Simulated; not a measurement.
The system is ScF3.

```
CELL_PARAMETERS angstrom
4.01245 0.00000 0.00000
0.00000 4.01245 0.00000
0.00000 0.00000 4.01245
ATOMIC_POSITIONS crystal
Sc 0.00000 0.00000 0.00000
F 0.00000 0.00000 0.50000
F 0.00000 0.50000 0.00000
F 0.50000 0.00000 0.00000
```

Base run:

```yaml
Program: an electronic-structure code
Functional: PBEsol
Potentials_or_basis: all-electron LAPW, scalar-relativistic
Cutoff: 355 eV (chosen from the basis error)
Basis_error_allowed: 0.002 eV/atom
k_mesh: 7 × 7 × 7
Occupations: fermi-dirac, width 0.05 eV
Spin: no spin polarisation
Hubbard_terms: Sc d U = 6 eV
```

Its results: band gap on the k mesh 7.67 eV, indirect (least direct gap 8.22 eV); pressure 5.4 GPa.

Question: The run is repeated on the same cell with these changes: hubbard terms from Sc d U = 6 eV to Sc d U = 2 eV. What comes out?

Answer: Band gap on the k mesh 6.78 eV, indirect (least direct gap 7.30 eV); pressure 2.1 GPa.

Caveats: U is the effective U less J, on atomic orbitals that reach past the spheres; an odd mesh through Γ misses points on the zone boundary, where band edges often lie.

Of two timed runs behind this (inputs of 4 atoms), the shorter took 19 s of wall time and the longer 20 s, on 2 threads of Intel Xeon at 2.5 GHz (Skylake/Cascade Lake). The hosts were shared with other jobs. The program was a development build.
